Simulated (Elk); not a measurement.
PtS2 under changes of volume

One of the cells (18.261 Å³/atom); the others are scaled copies at fixed shape and fractional positions:

```
Pt S
1.0
     3.54320    0.00000    0.00000
    -1.77160    3.06850    0.00000
     0.00000    0.00000    5.03880
Pt S
1 2
Direct
  0.00000 0.00000 0.00000
  0.66667 0.33333 0.77300
  0.33333 0.66667 0.22700
```

| Item | Value |
| --- | --- |
| Program | Elk 11.2.3 (patched build) |
| Functional | PBEsol |
| Potentials or basis | APW+lo converged |
| rgkmax | 10 |
| k mesh | 9 × 9 × 5 |
| Occupations | fermi-dirac, width 0.05 eV |
| Spin | no spin polarisation |

| volume (Å³/atom) | energy over the lowest point (meV/atom) | gap on the mesh (eV) | largest force (eV/Å) |
| --- | --- | --- | --- |
| 17.165 | ? | ? | ? |
| 17.531 | 61.63 | 0.99 | 1.653 |
| 17.896 | 34.16 | 0.97 | 1.301 |
| 18.261 | 15.32 | 0.95 | 0.977 |
| 18.626 | 4.20 | 0.93 | 0.678 |
| 18.992 | 0.00 | 0.91 | 0.402 |
| 19.357 | 1.98 | 0.89 | 0.148 |

Question: What does the run at 17.165 Å³/atom give?

Answer: Energy over the lowest point 98.73 meV/atom; gap on the mesh 1.01 eV; largest force 2.036 eV/Å.

Worked out: A Birch-Murnaghan fit of order 3 (a polynomial in V^(-2/3)) to the other rows has its minimum at 19.05 Å³/atom with B0 = V·E''(V) = 139 GPa and B' = 4.8 at fixed shape and positions, which overstates the stiffness. It gives 98.89 meV/atom at 17.165 Å³/atom, against the run's 98.73. A straight line through the other rows of the gap, of slope -1.01 eV per unit of ln V, extrapolates to 1.01 eV, against the run's 1.01.

Energies are extrapolated to zero smearing.

Caveats: spin-orbit coupling is left out, which moves the levels of the heavy elements; an odd mesh through Γ misses points on the zone boundary, where band edges often lie; forces at this basis size can be off by some per cent; some core charge leaks from the spheres; forces of over 1 eV/Å show positions far from the minimum, so gaps and moduli don't describe the material at rest (some runs).

Cost: 7 timed runs behind this (PBEsol equation of state; inputs of 3 atoms) took 8.1 to 9.3 min of wall time each (median 8.9 min), on 4 threads of Intel Xeon at 2.5 GHz (Skylake/Cascade Lake). Launch command: `OMP_NUM_THREADS=4 elk`. The hosts were shared with other jobs, which can slow a run.
